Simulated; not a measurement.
(001) slab cut from the bulk of K₂NiO₂, I4/mmm (No. 139); the slab's formula is K2NiO2:

```yaml
crystal:
  lattice:
    - [4.01598, 0.00000, 0.00000]
    - [0.00000, 4.01598, 0.00000]
    - [0.00000, 0.00000, 25.31328]
  atoms:
    - { symbol: K, position: [0.00000, 0.00000, 0.29629] }
    - { symbol: O, position: [0.50000, 0.50000, 0.30637] }
    - { symbol: Ni, position: [0.50000, 0.50000, 0.37354] }
    - { symbol: O, position: [0.50000, 0.50000, 0.44071] }
    - { symbol: K, position: [0.00000, 0.00000, 0.45080] }
    - { symbol: K, position: [0.50000, 0.50000, 0.54920] }
    - { symbol: O, position: [0.00000, 0.00000, 0.55929] }
    - { symbol: Ni, position: [0.00000, 0.00000, 0.62646] }
    - { symbol: O, position: [0.00000, 0.00000, 0.69363] }
    - { symbol: K, position: [0.50000, 0.50000, 0.70371] }
```

The calculation used DFT PBE, scalar-relativistic, plane waves, PAW. Settings: cutoff 420 eV, Γ-centred mesh 7×7×1 on the computed 10-atom cell, Gaussian smearing of 0.05 eV; collinear spin from starting moments 0 0.33 1.31 0.33 0 0 0.33 1.31 0.33 0 μB. The cell repeats along c with a dipole correction in the vacuum.

Q: What forces act on the atoms?

A:
```csv
atom,Fx (eV/Å),Fy (eV/Å),Fz (eV/Å)
K1,0.000,0.000,0.016
O2,0.000,0.000,0.007
Ni3,0.000,0.000,-0.057
O4,0.000,0.000,0.022
K5,0.000,0.000,0.009
K6,0.000,0.000,-0.009
O7,0.000,0.000,-0.022
Ni8,0.000,0.000,0.057
O9,0.000,0.000,-0.007
K10,0.000,0.000,-0.016
```

 Moments started parallel, and an antiferromagnetic order may lie lower. Semilocal functionals without U can misjudge the magnetic state of such a slab.

Wall time of the runs: PBE cell relaxation (5 atoms), 1.9 min on one thread of AMD EPYC 9R45 (Zen 5); PBE single point (10 atoms), 2 min on one thread (processor not recorded). Each time covers all that its run computed. Some hosts were shared with other jobs. The program was a development build.
